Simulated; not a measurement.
Runs of the program on TaRu. The structure is orthorhombic, space group Cmmm (No. 65). The conventional cell has a = 3.308 Å, b = 4.683 Å, c = 4.162 Å, α = 90.00°, β = 90.00°, γ = 90.00°. Ta (site symmetry mmm) is surrounded by 4 Ru at 2.66 Å and 4 Ta at 2.87 Å. Ru (site symmetry mmm) is surrounded by 4 Ta at 2.66 Å and 4 Ru at 2.87 Å. The cell comes from a database or a generator and needn't be the stable form of this composition.

```csv
task,level,spin,k mesh,cutoff (eV),points for each segment of the path,q mesh,atoms under strain,gap on the mesh (eV),pressure (GPa),V0 of scaled cells (Å³/atom),B0 (GPa)
band structure,PBEsol,"SOC, no magnetisation",10 × 10 × 7,420,14,-,-,none,-8.7,-,-
equation of state,LDA,off,10 × 10 × 7,420,-,-,-,-,-,(a),278
equation of state,r2SCAN,off,10 × 10 × 7,500,-,-,-,-,-,15.79,258
phonons,PBEsol,off,8 × 8 × 6,420,8,2 × 2 × 2,-,none,-,-,-
elastic constants,PBEsol,off,8 × 8 × 6,420,-,-,clamped,none,-8.7,-,-
```

Alike in all rows: potentials or basis built-in PAW; cell as given; smearing fermi-dirac 0.05 eV.

Q: Estimate the missing entries.

A: (a) 15.23.

Caveats: the PAW data sets come from PBE, with cores solved anew for the run's functional, which leaves a small shift of forces and pressure (some runs); the cell was scaled at fixed shape and fractional positions, which overstates the stiffness of a crystal with free parameters, most of all of layers and chains (some runs); the PAW data sets were made with another functional, which shifts forces and pressure a little (some runs); some modes are imaginary (some runs); the cell is more than 3 GPa from zero pressure, which shifts response properties (some runs); elastic constants of metals need much finer meshes, so these are rough (some runs).

A k mesh can miss the band edges, and rows without SOC leave out spin-orbit coupling on Ru, Ta.

A gap of «none» marks a metal or a gap under the smearing width.

Wall time of the runs: PBEsol elastic-constant run (2 atoms), 23 s; PBEsol band structure with spin-orbit coupling (2 atoms), 34 s; r2SCAN equation of state (2 atoms), 37 s; LDA equation of state (2 atoms), 72 s; PBEsol phonon run, 1.7 min. They ran on 2 threads of Arm Neoverse V1 or Intel Xeon at 2.5 GHz (Skylake/Cascade Lake). Launch command of the longest: `dft run input.yaml --threads 2 --pin off --max-ram 5632MiB --backend cpu --events-out ev --progress --plain --runs-dir out`. This isn't a like-for-like benchmark. The hosts were shared, and the program was a development build.
